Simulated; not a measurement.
**CuRhO2: the cell at several levels of theory**

An exercise on one series of results from a longer session: the logs are not shown, and one member is left open.

The runs shown are made with an electronic-structure code. PAW datasets, plane waves, zero pressure. Spin-unpolarised throughout; all numbers are computed.

### The system as given

The symmetry is R-3m (No. 166, trigonal); conventional cell a = 3.086 Å, c = 17.065 Å, 11.73 Å³ an atom. Cu has 2 O at 1.83 Å; Rh has 6 O at 2.05 Å; O has 1 Cu at 1.83 Å and 3 Rh at 2.05 Å.

Coordinates:

```xyz
4
Lattice="1.5430 0.8908 5.6884 -1.5430 0.8908 5.6884 0.0000 -1.7817 5.6884" Properties=species:S:1:pos:R:3 pbc="T T T"
Cu    0.0000    0.0000    0.0000
Rh    0.0000    0.0000    8.5327
O     0.0000    0.0000   15.2366
O     0.0000    0.0000    1.8287
```

The first run:

input.yaml

```yaml
crystal:
  lattice:
    - [1.5429545228, 0.8908252091, 5.6884466196]
    - [-1.5429545228, 0.8908252091, 5.6884466196]
    - [0.0, -1.7816504181, 5.6884466196]
  atoms:
    - { symbol: Cu, position: [0.0, 0.0, 0.0] }
    - { symbol: Rh, position: [0.5, 0.5, 0.5] }
    - { symbol: O, position: [0.892841, 0.892841, 0.892841] }
    - { symbol: O, position: [0.107159, 0.107159, 0.107159] }
kpoints:
  mp_grid: { grid: [8, 8, 8] }
hamiltonian:
  xc: pbe
scf:
  occupations: { method: fermi_dirac, width: 0.02 }
relax:
  f_tol: 0.005
  cell: {}
output:
  write_density: true
  write_potential: true
  elf: true
  volumetric_format: npy
```

Run with:

```
> dft run input.yaml --threads 2 --pin off --max-ram 29491MiB --backend cpu --events-out ev --progress --plain --runs-dir out
```

Steps of the session up to this table: Relaxation with PBE; Relaxing with r2SCAN; Relaxing with PBEsol; Relaxation with LDA; Relaxation with HSE06.

One of the session's tables, all rows but one given; the rest of the session is left out.

It belongs to the step «The cells side by side». 

| level | a (Å) | c (Å) | volume (Å³/atom) |
| --- | --- | --- | --- |
| PBE | 3.122 | 17.115 | 12.042 |
| r2SCAN | 3.085 | 17.023 | 11.696 |
| PBEsol | 3.071 | 16.915 | 11.515 |
| LDA | 3.044 | 16.718 | 11.178 |
| HSE06 | ? | ? | ? |

**Question.** Estimate the row for HSE06.

**Answer.** a (Å): 3.081; c (Å): 17.003; volume (Å³/atom): 11.649. In the column «a (Å)» it lies between PBEsol (3.071) and r2SCAN (3.085).

The volume runs from LDA (least) to PBE (most), a spread of 7.7 %, or 2.5 % in length if all axes shared it alike. The meshes differ: PBE 8×8×8, r2SCAN 8×8×8, PBEsol 8×8×8, LDA 8×8×8, HSE06 6×6×6.

Wall times with 4 atoms in the input: PBE relaxation, 14 s on 2 threads; LDA relaxation, 14 s on 2 threads; PBEsol relaxation, 14 s on 2 threads; r2SCAN relaxation, 20 s on 2 threads; HSE06 relaxation, 4.5 min on one NVIDIA H100 GPU, with 2 threads. They ran on 2 threads of AMD EPYC 7R13 (Zen 3), plus one NVIDIA H100 GPU for one of the runs. Each time covers all that its run computed. The hosts were shared with other jobs. The program was a development build.
